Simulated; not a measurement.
**Levels of theory for Na2PtH4 (I4/mmm)**

All numbers come from a plane-wave code. No magnetic order and no zero-point or thermal motion.

Structure: Na2PtH4 (started from an entry of an open crystallographic database) with hydrogen sites as listed, at its r2SCAN minimum. Around Na lie 8 H at 2.49 Å; around H lie 1 Pt at 1.64 Å and 4 Na at 2.49 Å; around Pt lie 4 H at 1.64 Å.

Space group I4/mmm (No. 139). a = 5.208 Å, b = 5.208 Å, c = 6.629 Å, α = 90.00°, β = 90.00°, γ = 90.00°

| atom | site | symmetry | x | y | z |
| --- | --- | --- | --- | --- | --- |
| Na | 4d | -4m2 | 0.0000 | 0.5000 | 0.2500 |
| H | 8h | m.2m | 0.2232 | 0.2232 | 0.0000 |
| Pt | 2a | 4/mmm | 0.0000 | 0.0000 | 0.0000 |

Relaxed lattice by functional, symmetry kept:
```tsv
functional	k mesh	a (Å)	c (Å)	volume (Å³/atom)
PBE	6×6×6	5.278	6.733	13.40
r2SCAN	6×6×6	5.208	6.629	12.84
```

Band edges at fixed r2SCAN geometry:
```csv
level,k mesh,gap (eV),kind,edges,least direct gap (eV)
PBE,8×8×8,2.16,indirect,G–M (0.10) → M,2.19
PBE+SOC,8×8×8,1.89,indirect,G–M (0.16) → M,1.91
r2SCAN,8×8×8,2.55,indirect,G–M (0.16) → M,2.58
HSE06,4×4×4,3.21,indirect,G–M (0.16) → M,3.23
PBE0,4×4×4,3.92,indirect,G–M (0.16) → M,3.94
```
PBE: smearing of 0.02 eV; the others have fixed occupations.
Wave cutoffs: 420 eV, 500 eV (r2SCAN).
Points off the special ones are mesh points or PBE's searched band edges, reused at the other levels.

HSE06 gives an indirect gap of 3.21 eV, from G–M (0.16 of the way from G) to M; the least direct gap is 3.23 eV at M. Spin-orbit coupling changes the PBE gap by -0.27 eV, to 1.89 eV.

r2SCAN covers 37 % of the step from PBE to HSE06. For gaps to 0.1 eV, spin-orbit coupling (up to 0.29 eV here) has to be included. Direct and least gap lie within 0.04 eV at some levels, so the kind of gap isn't settled.

r2SCAN (ground state on 6×6×6): ε∞: 3.37 along x and y, 3.22 along z. Born charges, averaged over directions: Na +1.03, H -0.30, Pt -0.85 e.

Only the levels marked +SOC include spin-orbit coupling.

The meshes of the hybrids are coarse, so their gaps aren't converged to the digits shown.

Timing: 8 timed runs behind this (inputs of 7 atoms) took 3.5 s to 1.8 min of wall time each (median 16 s), on 2 threads of AMD EPYC 7R13 (Zen 3), plus one NVIDIA H100 GPU for 3 of the runs. Among them: PBE band structure, 3.5 s on 2 threads; PBE relaxation, 6.1 s on 2 threads; r2SCAN single point, 6.7 s on 2 threads; r2SCAN relaxation, 13 s on 2 threads; HSE06 single point, 24 s on one NVIDIA H100 GPU, with 2 threads; PBE0 single point, 38 s on one NVIDIA H100 GPU, with 2 threads. This isn't a like-for-like benchmark. The hosts were shared, so the times are rough. The program was a development build.
